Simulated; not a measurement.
# MoP on a mismatched substrate

Theory: DFT PBEsol, scalar-relativistic, plane waves, PAW. Settings: 420 eV cutoff, 18×18×16 k-mesh, Gaussian smearing of 0.10 eV, no spin polarisation.

Reference structure (relaxed):

```
Mo P
1.0
     3.20623    0.00000    0.00000
    -1.60312    2.77668    0.00000
     0.00000    0.00000    3.17414
Mo P
1 1
Direct
  0.00000 0.00000 0.00000
  0.33333 0.66667 0.50000
```

The a-b plane is strained alike in both directions, as on a substrate, while c and the atoms relax within the symmetry that the strain leaves. Stress is positive in compression; energies are free energies at the smearing used, per atom. In a metal the modulus and the response of c depend on the k mesh and the smearing, and in simple metals such as Al they can be off by tens of per cent.

A cell with an odd number of electrons and no spin polarisation is a metal by construction and may be lower with spin.

```tsv
strain (%)	c (Å)	σ in plane (GPa)	ΔE (meV/atom)
-6.0	3.3385	24.55	134.45
-4.0	3.2645	17.56	59.25
-2.0	3.2169	8.30	14.20
+0.0	3.1741	-0.03	0.00
+2.0	3.1338	-7.23	13.15
+4.0	3.0953	-13.36	50.22
+6.0	3.0551	-18.20	107.30
```

Task: Get the biaxial modulus twice, from the stresses and from the energies of the innermost pair.

Result: From stress: M = −Δσ/Δε = (8.30 − (-7.23)) / 0.040 = 388 GPa. Two in-plane directions each store σε/2, so the energy density is Mε²: M = (mean ΔE)/(V ε²) = 13.67 meV / (14.129 Å³ × 0.020²) × 0.16022 GPa Å³/meV = 388 GPa. The two agree.

Task: How well does Mε², with M from the stresses, predict the outermost points?

Result: 123.3 meV predicted against 134.5 computed at -6.0 %; 123.3 meV predicted against 107.3 computed at +6.0 %. Compression costs more than stretching, the usual sign of bonds that stiffen as they shorten.

Task: How does c respond, and up to what thickness can a film with 1 % or 2 % misfit stay coherent on a thick substrate?

Result: c answers with ε_c = −0.65 ε. In an isotropic solid that ratio is 2ν/(1 − ν), so ν = r/(2 + r) = 0.25. A film of thickness h stores Mε²h per area, 38.8 mJ/m² per nm at 1 %. The Matthews–Blakeslee balance for pure edge misfit dislocations, h = b/(8πf(1 + ν)) × (ln(h/b) + 1), with b taken as the in-plane vector a = 3.21 Å, solved by iteration, gives 3.5 nm at f = 1 % and 1.2 nm at 2 %. This is an isotropic estimate in which the moduli cancel; the real Burgers vector, glide system, anisotropy and slow kinetics can shift it by a factor of a few, mostly upward.

Cost: 7 runs of about 5.6 core-minutes in all, on Arm Neoverse V2 (shared hosts).

MoP resists in-plane strain strongly, with a biaxial modulus of 388 GPa. This fits its tungsten-carbide-type structure, where covalent Mo 4d–P 3p bonds in trigonal prisms are reinforced by Mo–Mo bonding. Because the Mo–P bonds are inclined to the plane, c can relieve part of their length change by tilting them, but the volume still shrinks in compression and grows in tension.

Stretching softens the lattice steadily, whereas compression does not stiffen it throughout: the stress rises less from -4.0 to -6.0 % than from -2.0 to -4.0 %, just where c lengthens most sharply. Bond anharmonicity alone therefore doesn't describe the whole range. A strain-driven redistribution of d electrons near the Fermi level is one possible cause, incomplete Brillouin-zone sampling another.

The small coherent thickness reflects misfit and dislocation geometry, not the high stiffness, which raises the stored energy and the dislocation cost alike. Whether the strained lattices are stable against distortions that enlarge the cell remains open.
